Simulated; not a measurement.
SrNiO2 (Cmcm)

Computed with an electronic-structure code (plane waves, PAW): PBE+U, U_eff = 5.0 eV (Dudarev form) on Ni d, fully localised double counting, collinear spin, scalar-relativistic, 420 eV, PAW set soft_2, 5×5×5 mesh, Gaussian smearing of 0.05 eV.

```yaml
crystal:
  lattice:
    - [1.79050, -8.18100, 0.00000]
    - [1.79050, 8.18100, 0.00000]
    - [0.00000, 0.00000, 3.91500]
  atoms:
    - { symbol: Sr, position: [0.66900, 0.33100, 0.25000] }
    - { symbol: Sr, position: [0.33100, 0.66900, 0.75000] }
    - { symbol: Ni, position: [0.93900, 0.06100, 0.25000] }
    - { symbol: Ni, position: [0.06100, 0.93900, 0.75000] }
    - { symbol: O, position: [0.05500, 0.94500, 0.25000] }
    - { symbol: O, position: [0.94500, 0.05500, 0.75000] }
    - { symbol: O, position: [0.81900, 0.18100, 0.25000] }
    - { symbol: O, position: [0.18100, 0.81900, 0.75000] }
```

The structure is that of a cell as deposited in COD, unrelaxed.

Cell and atoms stay fixed. Atoms count from 1 in the text and from 0 in parts of the program's output.

Two runs on this cell converged from different starts. The ends of their outputs, energies left out (λ are the eigenvalues of a shell's occupation matrix):

Run A:

```
Magnetization: 0.0000 μB (40.0000 up, 40.0000 down)
Absolute magnetization: 3.8854 μB (∫|ρ↑−ρ↓|, with the PAW one-centre terms)
Per-site moments (μB) at R_I (Å): [(0.00753, 1.01240), (-0.00753, 1.01240), (1.59222, 0.78292), (-1.59222, 0.78292), (0.00493, 0.78292), (-0.00493, 0.78292), (0.08732, 0.80992), (-0.08733, 0.80992)]
Fermi energy:    10.271537 eV
--- Forces (eV/Å), atoms counted from 1 ---
  atom   1  Sr     0.00000000     0.03025446     0.00000000
  atom   2  Sr     0.00000000    -0.03025252     0.00000000
  atom   3  Ni     0.00000000     0.63556433     0.00000000
  atom   4  Ni     0.00000000    -0.63555735     0.00000000
  atom   5  O      0.00000000    -0.46651091     0.00000000
  atom   6  O      0.00000000     0.46651495     0.00000000
  atom   7  O      0.00000000    -0.12284467     0.00000000
  atom   8  O      0.00000000     0.12282998     0.00000000
--- Stress (GPa, compression-positive) ---
        1.873556       0.000000       0.000000
        0.000000       5.862187       0.000000
        0.000000       0.000000      10.574641
  P = ⅓ Tr σ = 6.1035 GPa (61.035 kbar)
--- Löwdin populations: 8 sites ---
  site symbol       q [e]    m [muB]
     0     Sr      8.3403     0.0067
     1     Sr      8.3403    -0.0067
     2     Ni     16.8941     1.6357
     3     Ni     16.8941    -1.6357
     4      O      7.1187     0.0025
     5      O      7.1187    -0.0025
     6      O      7.2352     0.1157
     7      O      7.2351    -0.1157
--- Occupation matrices: 2 shells (run DFT+U table (all-electron-ortho-atomic); ε = 1.44e-3) ---
  Ni2 d_3D up     Tr n = 4.9582  λ = 0.971 0.994 0.997 0.997 0.998
  Ni2 d_3D dn     Tr n = 3.3033  λ = 0.099 0.254 0.960 0.995 0.996
  Ni3 d_3D up     Tr n = 3.3033  λ = 0.099 0.254 0.960 0.995 0.996
  Ni3 d_3D dn     Tr n = 4.9582  λ = 0.971 0.994 0.997 0.997 0.998
```

Run B:

```
Magnetization: -0.0001 μB (39.9999 up, 40.0001 down)
Absolute magnetization: 2.7430 μB (∫|ρ↑−ρ↓|, with the PAW one-centre terms)
Per-site moments (μB) at R_I (Å): [(0.00049, 1.01240), (-0.00049, 1.01240), (1.09355, 0.78292), (-1.09365, 0.78292), (-0.10810, 0.78292), (0.10810, 0.78292), (-0.02970, 0.80992), (0.02970, 0.80992)]
Entropy (-TS):   -0.003752 eV (-0.469 meV/atom)
Fermi energy:    9.205288 eV
--- Forces (eV/Å), atoms counted from 1 ---
  atom   1  Sr     0.00000000    -0.16696041     0.00000000
  atom   2  Sr     0.00000000     0.16663993     0.00000000
  atom   3  Ni     0.00000000     0.59237109     0.00000000
  atom   4  Ni     0.00000000    -0.59216402     0.00000000
  atom   5  O      0.00000000    -0.51945582     0.00000000
  atom   6  O      0.00000000     0.51924958     0.00000000
  atom   7  O      0.00000000    -0.12225119     0.00000000
  atom   8  O      0.00000000     0.12245329     0.00000000
--- Stress (GPa, compression-positive) ---
        1.972705       0.000000       0.000000
        0.000000       5.792037       0.000000
        0.000000       0.000000      -2.071227
  P = ⅓ Tr σ = 1.8978 GPa (18.978 kbar)
--- Löwdin populations: 8 sites ---
  site symbol       q [e]    m [muB]
     0     Sr      8.3325     0.0015
     1     Sr      8.3325    -0.0015
     2     Ni     17.0920     1.1354
     3     Ni     17.0919    -1.1355
     4      O      6.9772    -0.1317
     5      O      6.9772     0.1317
     6      O      7.2099    -0.0290
     7      O      7.2099     0.0290
--- Occupation matrices: 2 shells (run DFT+U table (all-electron-ortho-atomic); ε = 9.69e-3) ---
  Ni2 d_3D up     Tr n = 4.8075  λ = 0.861 0.961 0.992 0.996 0.997
  Ni2 d_3D dn     Tr n = 3.6721  λ = 0.218 0.516 0.949 0.994 0.995
  Ni3 d_3D up     Tr n = 3.6720  λ = 0.218 0.516 0.949 0.994 0.995
  Ni3 d_3D dn     Tr n = 4.8075  λ = 0.861 0.961 0.992 0.996 0.997
```

**Question.** Which run lies higher in energy, by how much, and why?

**Answer.** Run B, by 41.7 meV/atom. Run B has no gap on the mesh (a metal); run A has 8 d electrons in filled orbitals, 2 of them unpaired, the high-spin filling, a gap of 1.23 eV. Flag on run B: possible saddle point. Run B spreads its shell electrons over partly filled bands where run A fills whole orbitals. With J = 0 the Hubbard energy is (U/2) Σ λ(1 − λ), a penalty on fractional natural occupations. The sums Σ λ(1 − λ) over the cell's shells are 0.73 for run A and 1.30 for run B, which at U/2 = 2.50 eV give 1.83 and 3.25 eV per cell. Of the difference of 0.33 eV per cell, the Hubbard term gives 1.42 eV and all other terms -1.09 eV, so the Hubbard term alone decides the order: the other terms favour run B. The other terms are taken on each state's own density, so they aren't the result of a run without U.

Every start opposed the Ni moments, so their parallel order wasn't tried.

In the lower state the fixed cell carries a pressure of 6.1 GPa and forces up to 0.64 eV/Å; relaxing would change energies and could change the order of close states. The stress is very uneven, from 2 to 11 GPa along its principal axes, in directions that the lattice's symmetry allows: the cell's shape is off this state's equilibrium.

Run B started from atoms, symmetry kept, no search, moments Ni3 2.00; Ni4 -2.00 μB. Run A started from: random orbitals: pairs of harmonics, high spin, moments Ni3 2.00; Ni4 -2.00 μB, occupations held for 5 iterations. At this level the cell was started in 11 ways, of which 3 didn't converge; no converged run used the program's own search for lower states. Run A holds the lowest state found for this cell, which doesn't make it the ground state. For metallic states the mesh is coarse, so energy differences carry some meV/atom. U is one value of a scan, not fitted to this compound, so the states needn't resemble the real material's. A gap on the mesh alone may shrink between mesh points.

Run times: 8 timed runs behind this (inputs of 8 atoms) needed 21 s to 5.3 min of wall time each (median 48 s), on 4 threads of Arm Neoverse V1. Launch command: `dft run input.yaml --threads 4 --pin off --max-ram 6144MiB --backend cpu --events-out ev --progress --plain --runs-dir out`. The hosts were shared, and the program was a development build.
